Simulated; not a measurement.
**LiPt2: properties at the relaxed cell**

One table from this session's results is given with a row withheld; the runs are named, their logs left out.

Method: DFT PBEsol, scalar-relativistic, plane waves, PAW.

## Starting point

Symmetry: Fd-3m, No. 227, cubic system. The conventional cell has a = 7.348 Å, b = 7.348 Å, c = 7.348 Å, α = 90.00°, β = 90.00°, γ = 90.00°. Li (site symmetry -43m) is surrounded by 12 Pt at 3.05 Å and 4 Li at 3.18 Å. Pt (site symmetry -3m) has 6 Pt at 2.60 Å as nearest neighbours.

Structure file:

```
CELL_PARAMETERS angstrom
0.00000 3.67379 3.67379
3.67379 0.00000 3.67379
3.67379 3.67379 0.00000
ATOMIC_POSITIONS crystal
Li 0.50000 0.50000 0.50000
Li 0.75000 0.75000 0.75000
Pt 0.12500 0.12500 0.12500
Pt 0.62500 0.12500 0.12500
Pt 0.12500 0.12500 0.62500
Pt 0.12500 0.62500 0.12500
```

It is the result of an earlier relaxation at this level (volume 16.53 Å³/atom; gap on the mesh: none (metal)).

The first run:

input.yaml

```yaml
crystal:
  lattice:
    - [0.0, 3.6366784306, 3.6366784306]
    - [3.6366784306, 0.0, 3.6366784306]
    - [3.6366784306, 3.6366784306, 0.0]
  atoms:
    - { symbol: Li, position: [0.5, 0.5, 0.5] }
    - { symbol: Li, position: [0.75, 0.75, 0.75] }
    - { symbol: Pt, position: [0.125, 0.125, 0.125] }
    - { symbol: Pt, position: [0.625, 0.125, 0.125] }
    - { symbol: Pt, position: [0.125, 0.125, 0.625] }
    - { symbol: Pt, position: [0.125, 0.625, 0.125] }
basis:
  ecutwfc: 420
kpoints:
  mp_grid: { grid: [8, 8, 8] }
hamiltonian:
  xc: pbesol
scf:
  occupations: { method: gaussian, width: 0.1 }
output:
  forces: true
  stress: true
  eigenvalues: true
```

Started as:

```
dft run input.yaml --threads 1 --pin off --max-ram 2560MiB --backend cpu --events-out ev --progress --plain --runs-dir out
```

Among the steps run: The cell scaled to 0.97 of its volume; Volume × 1.03; Volume × 0.94; The cell scaled to 1.06 of its volume; The cell scaled to 0.91 of its volume; Point at V/V0 = 1.10; Point at V/V0 = 0.88.

One table of the session follows, with a row left open; its other results are not shown here.

It belongs to the step «Energy against volume». 

```
volume (Å³/atom)  energy above the lowest point (meV/atom)  pressure (GPa)
          14.545                                     147.6           27.13
          15.041                                         ?               ?
          15.536                                      32.3           11.13
          16.032                                       7.5            5.06
          16.528                                       0.0            0.00
          17.024                                       6.8           -4.22
          17.520                                      25.5           -7.74
          18.181                                      65.6          -11.51
```

Q: Estimate the row for volume (Å³/atom) = 15.041 from the others.

Worked estimate for «energy above the lowest point (meV/atom)». A straight line through the neighbours (14.545, 147.6) and (15.536, 32.3) gives 147.6 + (32.3 − 147.6) × (15.041 − 14.545) / (15.536 − 14.545) = 89.9; a parabola fitted to 3 rows on both sides gives 78.9.

The run gave: energy above the lowest point (meV/atom): 77.6; pressure (GPa): 18.41. In «energy above the lowest point (meV/atom)» the line misses by +12.3 and the parabola by +1.3.

Wall-clock times with 6 atoms in the input, where recorded: PBEsol single point (7 runs), 3.2 to 4.3 s each; PBEsol cell relaxation, 15 s. They ran on one thread of Intel Xeon 6975P-C (Granite Rapids). Each time covers all that its run computed. The hosts were shared, and the program was a development build.
